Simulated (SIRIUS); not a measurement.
# TiS2 (P-3m1) in SIRIUS: reference runs

Reference runs on TiS2: the cell as given.

Program: SIRIUS 7.10.0. These are calculated values, not measurements. Logs are shortened: lines on timing, memory, paths and dates and some standing lists are left out, and cuts for length are marked. The log counts tension as positive stress, the text compression.

### Step 1. Starting point

It takes space group P-3m1 (No. 164, trigonal). Conventional cell: a = 3.412 Å, b = 3.412 Å, c = 5.695 Å, α = 90.00°, β = 90.00°, γ = 120.00°. Ti (site symmetry -3m) has 6 S at 2.43 Å as nearest neighbours. Around S (site symmetry 3m) lie 3 Ti at 2.43 Å.

### Step 2. Single point, PBEsol

Contents of sirius.json:

```json
{
  "control": {
    "processing_unit": "cpu",
    "verbosity": 2,
    "num_bands_to_print": 20,
    "print_forces": true,
    "print_stress": true
  },
  "parameters": {
    "electronic_structure_method": "pseudopotential",
    "xc_functionals": ["XC_GGA_X_PBE_SOL", "XC_GGA_C_PBE_SOL"],
    "gk_cutoff": 9.2,
    "pw_cutoff": 18.4,
    "ngridk": [9, 9, 5],
    "shiftk": [0, 0, 0],
    "smearing": "fermi_dirac",
    "smearing_width": 0.0018374661,
    "num_bands": 20,
    "num_mag_dims": 0,
    "num_dft_iter": 100,
    "energy_tol": 1e-08,
    "density_tol": 1e-06
  },
  "iterative_solver": {
    "type": "davidson",
    "min_tolerance": 1e-09,
    "tolerance_scale": [0.1, 0.25]
  },
  "mixer": {
    "type": "anderson",
    "beta": 0.7,
    "max_history": 8
  },
  "settings": {
    "tol_ne": 1e-10,
    "pseudo_grid_cutoff": 6.5
  },
  "unit_cell": {
    "lattice_vectors": [
      [6.447745537223, 0.0, 0.0],
      [-3.223872768612, 5.583911432349, 0.0],
      [0.0, 0.0, 10.761990279744]
    ],
    "atom_coordinate_units": "lattice",
    "atom_types": ["Ti", "S"],
    "atom_files": {
      "Ti": "Ti.json",
      "S": "S.json"
    },
    "atoms": {
      "Ti": [
        [0.0, 0.0, 0.0]
      ],
      "S": [
        [0.6666666667, 0.3333333333, 0.75],
        [0.3333333333, 0.6666666667, 0.25]
      ]
    }
  }
}
```

Potentials or basis: PseudoDojo 0.4.1 PBEsol standard (scalar relativistic).

Command:

```
upf_to_json Ti.upf
upf_to_json S.upf
OMP_NUM_THREADS=1 sirius.scf --input=sirius.json --output=out.json --task=0
```

Standard output:

```text
[info] SIRIUS version : 7.10.0
[info] number of MPI ranks           : 1
[info] MPI grid                      : 1 1
[info] maximum number of OMP threads : 1
[fft] FFT context for density and potential
[fft] =====================================
[fft]   comm size                             : 1
[fft]   plane wave cutoff                     : 18.4
[fft]   grid size                             : 40 40 72   total : 115200
[fft]   grid limits                           : -19 20   -19 20   -35 36
[fft]   number of G-vectors within the cutoff : 20339
[fft]   local number of G-vectors             : 20339
[fft]   number of G-shells                    : 2075
[fft] FFT context for coarse grid
[fft] =====================================
[fft]   comm size                             : 1
[fft]   plane wave cutoff                     : 18.4
[fft]   grid size                             : 40 40 72   total : 115200
[fft]   grid limits                           : -19 20   -19 20   -35 36
[fft]   number of G-vectors within the cutoff : 20339
[fft]   local number of G-vectors             : 20339
[fft]   number of G-shells                    : 2075
[unit cell] lattice vectors
[unit cell]   a1 :       6.4477455372      0.0000000000      0.0000000000
[unit cell]   a2 :      -3.2238727686      5.5839114323      0.0000000000
[unit cell]   a3 :       0.0000000000      0.0000000000     10.7619902797
[unit cell] reciprocal lattice vectors
[unit cell]   b1 :       0.9744778653      0.5626150579     -0.0000000000
[unit cell]   b2 :       0.0000000000      1.1252301157      0.0000000000
[unit cell]   b3 :       0.0000000000     -0.0000000000      0.5838311636
[unit cell] unit cell volume :       387.47082391 [a.u.^3]
[unit cell] 1/sqrt(omega)    :         0.05080196
[unit cell] MT volume        :         0.00000000 ( 0.00%)
[unit cell] IT volume        :       387.47082391 (100.00%)
[unit cell] number of atom types : 2
[unit cell] type id : 0 symbol : Ti mt_radius :  15.850000 num_atoms : 1
[unit cell] type id : 1 symbol :  S mt_radius :  11.450000 num_atoms : 2
[unit cell] total number of atoms : 3
[unit cell] number of symmetry classes : 2
[unit cell] number of PAW atoms : 0
[unit cell] atom id  type id  class id             position                      vector_field
[unit cell] ------------------------------------------------------------------------------------------
[unit cell]      0        0        0      0.00000   0.00000   0.00000      0.00000   0.00000   0.00000
[unit cell]      1        1        1      0.66667   0.33333   0.75000      0.00000   0.00000   0.00000
[unit cell]      2        1        1      0.33333   0.66667   0.25000      0.00000   0.00000   0.00000
[unit cell] atom id         position (Cartesian, a.u.)
[unit cell] ---------------------------------------------
[unit cell]      0       0.000000    0.000000    0.000000
[unit cell]      1       3.223873    1.861304    8.071493
[unit cell]      2      -0.000000    3.722608    2.690498
[unit cell] class id : 0 atom id : 0
[unit cell] class id : 1 atom id : 1 2
[unit cell] minimum bond length:     4.593102
[unit cell] total number of pseudo wave-functions: 18
[sym] space group number   : 164
[sym] international symbol : P-3m1
[sym] Hall symbol          : -P 3 2"
[sym] space group transformation matrix :
[sym]   1.0000  0.0000  0.0000
[sym]   0.0000  1.0000  0.0000
[sym]   0.0000  0.0000  1.0000
[sym] space group origin shift :
[sym]   0.0000  0.0000  0.0000
[... 299 lines left out ...]
[diagonalize] ik:    1   -1.824333   -0.954863   -0.953899   -0.953458   -0.215384   -0.156890    0.093271    0.173385    0.184964    0.248043    0.266107    0.283035    0.307388    0.321800    0.326701    0.402987    0.410519    0.531125    0.552284    0.622313
[diagonalize] ik:    2   -1.824200   -0.955342   -0.954574   -0.953785   -0.200548   -0.154132    0.111995    0.154498    0.188813    0.190332    0.243516    0.263660    0.301896    0.336092    0.340117    0.406173    0.411989    0.557171    0.586695    0.628675
[diagonalize] ik:    3   -1.824048   -0.956962   -0.954251   -0.954157   -0.180296   -0.151617    0.124434    0.140437    0.153729    0.190305    0.228912    0.230534    0.295888    0.339828    0.351084    0.418238    0.419755    0.545829    0.566097    0.589938
[diagonalize] ik:    4   -1.823949   -0.958012   -0.954399   -0.954040   -0.162056   -0.152613    0.095352    0.147400    0.167883    0.188797    0.196566    0.226644    0.292203    0.340614    0.355281    0.420540    0.425873    0.531683    0.549428    0.580029
[diagonalize] ...
[diagonalize] ik:   45   -1.824098   -0.956261   -0.954383   -0.954187   -0.178930   -0.162964    0.121397    0.144364    0.180623    0.188991    0.220693    0.242477    0.307142    0.336505    0.358612    0.391851    0.402245    0.565483    0.568327    0.610537
[diagonalize] ik:   46   -1.823982   -0.957033   -0.954966   -0.954109   -0.163852   -0.157318    0.118697    0.124475    0.181568    0.188811    0.193195    0.224782    0.319437    0.331932    0.349748    0.394619    0.420708    0.564056    0.575544    0.614401
[diagonalize] ik:   47   -1.823906   -0.957395   -0.955591   -0.953953   -0.154624   -0.151591    0.109473    0.122754    0.165705    0.176757    0.202545    0.211133    0.318717    0.337126    0.346727    0.400930    0.432744    0.537581    0.578501    0.609400
[diagonalize] ik:   48   -1.823906   -0.957395   -0.955591   -0.953953   -0.156290   -0.149810    0.109060    0.121899    0.163757    0.180184    0.198544    0.216347    0.315856    0.340902    0.345727    0.400895    0.429143    0.546234    0.567911    0.609159
[diagonalize] ik:   49   -1.823879   -0.956666   -0.956666   -0.953899   -0.150508   -0.150508    0.122945    0.122945    0.140478    0.175780    0.202822    0.202822    0.327121    0.339152    0.339152    0.417127    0.417127    0.571072    0.571072    0.577712
[find] Charges and magnetic moments
[find] --------------------------------------------------------------------------------
[find] total charge          : 24.000000
[find] Energy
[find] --------------------------------------------------------------------------------
[find] valence_eval_sum               :      -7.89990572
[find] <rho|V^{XC}>                   :     -15.71147643
[find] <rho|E^{XC}>                   :     -14.90951775
[find] <mag|B^{XC}>                   :       0.00000000
[find] <rho|V^{H}>                    :      46.67275810
[find] one-electron contribution      :     -38.86118739 (Ha),     -77.72237477 (Ry)
[find] hartree contribution           :      23.33637905
[find] xc contribution                :     -14.90951775
[find] ewald contribution             :     -51.04853733
[find] PAW contribution               :       0.00000000
[find] smearing (-TS)                 :      -0.00020761
[find] SCF correction                 :       0.00000304
[find] Total energy                   :     -81.48286038 (Ha),    -162.96572075 (Ry)
[find] Free energy (E-TS)             :     -81.48306799 (Ha),    -162.96613598 (Ry)
[find] band gap (eV)                  :       0.00000000
[find] Efermi                         :       0.28446402
[find] iteration : 12, RMS : 5.045316182147e-08, energy difference : 9.209898621521e-09
[find] Hartree energy of density residual : 1.266526614692e-12
[find] bands are converged : true
[find] iterative solver converged : true
[find] converged after 13 SCF iterations!
[find] Charges and magnetic moments
[find] --------------------------------------------------------------------------------
[find] total charge          : 24.000000
[find] Energy
[find] --------------------------------------------------------------------------------
[find] valence_eval_sum               :      -7.89990572
[find] <rho|V^{XC}>                   :     -15.71147643
[find] <rho|E^{XC}>                   :     -14.90951775
[find] <mag|B^{XC}>                   :       0.00000000
[find] <rho|V^{H}>                    :      46.67275810
[find] one-electron contribution      :     -38.86118739 (Ha),     -77.72237477 (Ry)
[find] hartree contribution           :      23.33637905
[find] xc contribution                :     -14.90951775
[find] ewald contribution             :     -51.04853733
[find] PAW contribution               :       0.00000000
[find] smearing (-TS)                 :      -0.00020761
[find] SCF correction                 :       0.00000304
[find] Total energy                   :     -81.48286038 (Ha),    -162.96572075 (Ry)
[find] Free energy (E-TS)             :     -81.48306799 (Ha),    -162.96613598 (Ry)
[find] band gap (eV)                  :       0.00000000
[find] Efermi                         :       0.28446402
[ground_state] === stress tensor components [kbar] ===
[ground_state] === stress_kin ===
[ground_state] -15569.332747   -0.000000    0.000000
[ground_state]    -0.000000-15569.332747    0.000000
[ground_state]     0.000000    0.000000-15668.480176
[ground_state] === stress_har ===
[ground_state] -10188.348431   -0.000000    0.000000
[ground_state]    -0.000000-10188.348431    0.000000
[ground_state]     0.000000    0.000000 2657.172104
[ground_state] === stress_ewald ===
[ground_state]  7496.024195    0.000000    0.000000
[ground_state]     0.000000 7496.024195    0.000000
[ground_state]     0.000000    0.00000023769.570073
[ground_state] === stress_vloc ===
[ground_state] 19372.890788    0.000000    0.000000
[ground_state]     0.00000019372.890788   -0.000000
[ground_state]     0.000000   -0.000000-9678.800364
[ground_state] === stress_xc ===
[ground_state]   652.847209    0.000000    0.000000
[ground_state]     0.000000  652.847209   -0.000000
[ground_state]     0.000000   -0.000000  654.120423
[ground_state] === stress_core ===
[ground_state]  2613.021485    0.000000    0.000000
[ground_state]     0.000000 2613.021485    0.000000
[ground_state]     0.000000    0.000000 2613.469798
[ground_state] === stress_nonloc ===
[ground_state] -4336.003648   -0.000000   -0.000000
[ground_state]    -0.000000-4336.003649    0.000000
[ground_state]    -0.000000    0.000000-4321.845658
[ground_state] === stress_us_nl ===
[ground_state] -4336.003648   -0.000000   -0.000000
[ground_state]    -0.000000-4336.003649    0.000000
[ground_state]    -0.000000    0.000000-4321.845658
[ground_state] === stress_total ===
[ground_state]    41.098851    0.000000    0.000000
[ground_state]     0.000000   41.098851    0.000000
[ground_state]     0.000000    0.000000   25.206199
[ground_state] ==== total Forces in Ha/bohr =====
[ground_state] atom:    0, force:       0.0000000      0.0000000      0.0000000
[ground_state] atom:    1, force:       0.0000000      0.0000000      0.0053591
[ground_state] atom:    2, force:      -0.0000000     -0.0000000     -0.0053591
[ground_state] ==== ultrasoft contribution from Qij =====
[ground_state] atom:    0, force:       0.0000000      0.0000000      0.0000000
[ground_state] atom:    1, force:       0.0000000      0.0000000      0.0000000
[ground_state] atom:    2, force:       0.0000000      0.0000000      0.0000000
[ground_state] ==== non-local contribution from Beta-projector =====
[ground_state] atom:    0, force:       0.0000000      0.0000000      0.0000000
[ground_state] atom:    1, force:       0.0000000      0.0000000      0.0517733
[ground_state] atom:    2, force:      -0.0000000     -0.0000000     -0.0517733
[ground_state] ==== contribution from local potential =====
[ground_state] atom:    0, force:       0.0000000      0.0000000      0.0000000
[ground_state] atom:    1, force:      -0.0000000      0.0000000      4.7074569
[ground_state] atom:    2, force:       0.0000000      0.0000000     -4.7074569
[ground_state] ==== contribution from core density =====
[ground_state] atom:    0, force:       0.0000000      0.0000000      0.0000000
[ground_state] atom:    1, force:       0.0000000      0.0000000      0.0007041
[ground_state] atom:    2, force:      -0.0000000      0.0000000     -0.0007041
[ground_state] ==== Ewald forces from ions =====
[ground_state] atom:    0, force:       0.0000000      0.0000000      0.0000000
[ground_state] atom:    1, force:       0.0000000     -0.0000000     -4.7545752
[ground_state] atom:    2, force:      -0.0000000      0.0000000      4.7545752
[~DFT_ground_state] local op. applied: 36310
[~DFT_ground_state] evp. work count: 7806.2
[~DFT_ground_state] number of iterative solver steps: 2974
```

It took 2.7 min on 1 thread of Arm Neoverse V1, shared host; peak memory 0.73 GiB.

Results:

```
Free energy            : -2217.2672 eV
Pressure               : -3.6 GPa
Largest force          : 0.276 eV/Å
Band gap on the k mesh : none (metal or under the smearing width)
```

Forces in eV/Å, atoms in the order of the input:
```
Ti   0.000  0.000  0.000
S    0.000  0.000  0.276
S    0.000  0.000 -0.276
```

Stress tensor (GPa, compression positive):
```
-4.11  0.00  0.00
 0.00 -4.11  0.00
 0.00  0.00 -2.52
```
